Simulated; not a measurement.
Crystal: MnPd.

```
CELL_PARAMETERS angstrom
3.11013 0.00000 0.00000
0.00000 3.11013 0.00000
0.00000 0.00000 3.11013
ATOMIC_POSITIONS crystal
Pd 0.50000 0.50000 0.50000
Mn 0.00000 0.00000 0.00000
```

The cell comes from a database or a generator and needn't be the stable form of this composition.

* Program: an electronic-structure code
* Task: relaxation of cell and atoms
* Functional: PBEsol
* Dispersion: D3(BJ)
* Potentials or basis: built-in PAW
* Cutoff: 420 eV (not typed: the program's choice for these potentials)
* k mesh: 9 × 9 × 9
* Occupations: fermi-dirac, width 0.05 eV
* Spin: collinear spin, ferromagnetic start
* Starting moments: [0.0, 4.0] μB

At the start: volume 15.04 Å³/atom.

How do energy, volume and symmetry change on relaxing?

It ends after 6 steps and the volume is 13.98 Å³/atom (-7.1 %); space group Pm-3m (No. 221, to 0.05 Å); moment 4.30 μB per cell.

Step by step:
| step | energy change (eV) | largest force (eV/Å) | volume (Å³) |
| --- | --- | --- | --- |
| 1 | 0.0000 | 0.0000 | 30.08 |
| 2 | -0.0610 | 0.0000 | 27.09 |
| 3 | -0.0758 | 0.0000 | 28.10 |
| 4 | -0.0762 | 0.0000 | 27.96 |
| 5 | -0.0762 | 0.0000 | 27.95 |
| 6 | -0.0754 | 0.0000 | 27.95 |

Final structure:
```
Pd Mn
1.0
     3.03486    0.00000    0.00000
     0.00000    3.03486    0.00000
     0.00000    0.00000    3.03486
Pd Mn
1 1
Direct
  0.50000 0.50000 0.50000
  0.00000 0.00000 0.00000
```

Caveat: the plane-wave basis is chosen anew once the cell has moved, so the energies of steps on either side of that aren't comparable; pairwise dispersion overbinds metals, which lowers pressure and volume; the PAW data sets come from PBE, with cores solved anew for the run's functional, which leaves a small shift of forces and pressure.

The PBEsol+D3(BJ) cell relaxation behind this (2 atoms in its input) took 10 s of wall time on 2 threads of AMD EPYC 7R13 (Zen 3), with a peak memory of 0.39 GiB. Command: `dft run input.yaml --threads 2 --pin off --max-ram 5632MiB --backend cpu --events-out ev --progress --plain --runs-dir out`. The host was shared, so the time is rough. The program was a development build.
